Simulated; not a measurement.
This is a relaxation of cell and atoms with a plane-wave code on SnS2 (P6_3mc) from a database structure; the level of theory is PBE-D3(BJ). The input holds the cell as the database lists it.

```yaml
crystal:
  lattice:
    - [3.6758468805, 0.0, 0.0]
    - [-1.8379234402, 3.1833767789, 0.0]
    - [0.0, 0.0, 12.33894862]
  atoms:
    - { symbol: Sn, position: [0.33333333, 0.66666667, 0.62501007] }
    - { symbol: Sn, position: [0.66666667, 0.33333333, 0.12501007] }
    - { symbol: S, position: [0.66666667, 0.33333333, 0.74340412] }
    - { symbol: S, position: [0.33333333, 0.66666667, 0.24340412] }
    - { symbol: S, position: [0.0, 0.0, 0.00658781] }
    - { symbol: S, position: [0.0, 0.0, 0.50658781] }
kpoints:
  mp_grid: { grid: [12, 12, 2] }
hamiltonian:
  xc: pbe
  dispersion: d3bj
scf:
  occupations: { method: fermi_dirac, width: 0.02 }
relax:
  f_tol: 0.005
  cell: {}
output:
  write_density: true
  write_potential: true
  elf: true
  volumetric_format: npy
```

The trajectory has 7 recorded frames, each with fractional positions and then forces in eV/Å along x, y and z. Some frames, the last among them, repeat a geometry solved again on a basis re-selected at its cell; pressure is positive in compression.

Step 1: energy 0.0 meV/atom from step 1, largest force component 0.238 eV/Å, pressure +0.06 GPa; a = 3.676 Å, b = 3.676 Å, c = 12.339 Å, α = 90.00°, β = 90.00°, γ = 120.00°
```
Sn 0.3333 0.6667 0.6250     0.000   0.000   0.002
Sn 0.6667 0.3333 0.1250     0.000   0.000   0.002
S  0.6667 0.3333 0.7434     0.000   0.000   0.236
S  0.3333 0.6667 0.2434     0.000   0.000   0.236
S  0.0000 0.0000 0.0066     0.000   0.000  -0.238
S  0.0000 0.0000 0.5066     0.000   0.000  -0.238
```

Step 2 (rejected): energy +6.8 meV/atom from step 1, largest force component 0.517 eV/Å, pressure -0.24 GPa; a = 3.603 Å, b = 3.603 Å, c = 11.888 Å, α = 90.00°, β = 90.00°, γ = 120.00°
```
Sn 0.3333 0.6667 0.6250     0.000   0.000   0.013
Sn 0.6667 0.3333 0.1250     0.000   0.000   0.013
S  0.6667 0.3333 0.7552     0.000   0.000  -0.517
S  0.3333 0.6667 0.2552     0.000   0.000  -0.517
S  0.0000 0.0000 0.9948     0.000   0.000   0.504
S  0.0000 0.0000 0.4948     0.000   0.000   0.504
```

Step 3: energy -4.9 meV/atom from step 1, largest force component 0.024 eV/Å, pressure -0.35 GPa; a = 3.665 Å, b = 3.665 Å, c = 12.124 Å, α = 90.00°, β = 90.00°, γ = 120.00°
```
Sn 0.3333 0.6667 0.6250     0.000   0.000   0.001
Sn 0.6667 0.3333 0.1250     0.000   0.000   0.001
S  0.6667 0.3333 0.7473     0.000   0.000   0.022
S  0.3333 0.6667 0.2473     0.000   0.000   0.022
S  0.0000 0.0000 0.0027     0.000   0.000  -0.024
S  0.0000 0.0000 0.5027     0.000   0.000  -0.024
```

Step 4: energy -7.4 meV/atom from step 1, largest force component 0.024 eV/Å, pressure -0.08 GPa; a = 3.660 Å, b = 3.660 Å, c = 11.823 Å, α = 90.00°, β = 90.00°, γ = 120.00°
```
Sn 0.3333 0.6667 0.6250     0.000   0.000   0.006
Sn 0.6667 0.3333 0.1250     0.000   0.000   0.006
S  0.6667 0.3333 0.7506     0.000   0.000  -0.024
S  0.3333 0.6667 0.2506     0.000   0.000  -0.024
S  0.0000 0.0000 0.9993     0.000   0.000   0.018
S  0.0000 0.0000 0.4993     0.000   0.000   0.018
```

Step 5: energy -7.8 meV/atom from step 1, largest force component 0.016 eV/Å, pressure +0.10 GPa; a = 3.665 Å, b = 3.665 Å, c = 11.633 Å, α = 90.00°, β = 90.00°, γ = 120.00°
```
Sn 0.3333 0.6667 0.6251     0.000   0.000   0.007
Sn 0.6667 0.3333 0.1251     0.000   0.000   0.007
S  0.6667 0.3333 0.7523     0.000   0.000  -0.016
S  0.3333 0.6667 0.2523     0.000   0.000  -0.016
S  0.0000 0.0000 0.9977     0.000   0.000   0.009
S  0.0000 0.0000 0.4977     0.000   0.000   0.009
```

Step 6: energy -7.8 meV/atom from step 1, largest force component 0.001 eV/Å, pressure -0.01 GPa; a = 3.668 Å, b = 3.668 Å, c = 11.659 Å, α = 90.00°, β = 90.00°, γ = 120.00°
```
Sn 0.3333 0.6667 0.6251     0.000   0.000   0.001
Sn 0.6667 0.3333 0.1251     0.000   0.000   0.001
S  0.6667 0.3333 0.7518     0.000   0.000  -0.001
S  0.3333 0.6667 0.2518     0.000   0.000  -0.001
S  0.0000 0.0000 0.9981     0.000   0.000   0.000
S  0.0000 0.0000 0.4981     0.000   0.000   0.000
```

Step 7: energy -7.5 meV/atom from step 1, largest force component 0.001 eV/Å, pressure -0.01 GPa; a = 3.668 Å, b = 3.668 Å, c = 11.659 Å, α = 90.00°, β = 90.00°, γ = 120.00°
```
Sn 0.3333 0.6667 0.6251     0.000   0.000   0.001
Sn 0.6667 0.3333 0.1251     0.000   0.000   0.001
S  0.6667 0.3333 0.7518     0.000   0.000  -0.001
S  0.3333 0.6667 0.2518     0.000   0.000  -0.001
S  0.0000 0.0000 0.9981     0.000   0.000   0.000
S  0.0000 0.0000 0.4981     0.000   0.000   0.000
```

The walk took 6 steps, besides SCFs solved again on a fresh basis, and changed the volume by -5.9 %. The last SCF, on a fresh basis, lies 7.5 meV an atom below the first. At the end: it is hexagonal, P6_3mc (No. 186); conventional cell a = 3.668 Å, c = 11.659 Å, 22.64 Å³ an atom. Around Sn lie 6 S at 2.58 Å; around S lie 3 Sn at 2.58 Å.

Command: `dft run input.yaml --threads 4 --pin off --max-ram 5529MiB --backend cpu --events-out ev --progress --plain --runs-dir out`. Wall time 24 s on 4 threads of Arm Neoverse V2 (shared host); peak host memory 0.49 GiB.

The values are computed, spin-unpolarised, and not measurements.
